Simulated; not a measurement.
The system is HgS.

```
CELL_PARAMETERS angstrom
0.00000 2.92585 2.92585
2.92585 0.00000 2.92585
2.92585 2.92585 0.00000
ATOMIC_POSITIONS crystal
Hg 0.00000 0.00000 0.00000
S 0.75000 0.75000 0.75000
```

Measurements of this composition are mostly on another form, of space group No. 152.

Base run:

- Program: an electronic-structure code
- Functional: PBE
- Potentials or basis: built-in PAW
- Cutoff: 800 eV
- Density cutoff: 3200 eV
- k mesh: 8 × 8 × 8
- Occupations: fermi-dirac, width 0.05 eV
- Spin: no spin polarisation

Its results: band gap on the k mesh none (metal or under the smearing width); pressure 4.2 GPa.

Problem. The run is repeated on the same cell with these changes: functional from PBE to LDA; cutoff from 800 eV to 420 eV (not typed: the program's choice for these potentials). What comes out?

Solution. Band gap on the k mesh none (metal or under the smearing width); pressure -1.3 GPa.

LDA binds more tightly than PBE, so the same cell stands under less pressure.

Caveats: spin-orbit coupling is left out, which moves the levels of the heavy elements (some runs); the PAW data sets come from PBE, with cores solved anew for the run's functional, which leaves a small shift of forces and pressure (some runs).

Wall time of the runs with 2 atoms in the input: PBE single point, 1.7 s; LDA band structure, 2.4 s. They ran on 2 threads of Intel Xeon Platinum 8581C (Emerald Rapids). The times give a sense of scale, and aren't a controlled comparison. The hosts were shared, and the program was a development build.
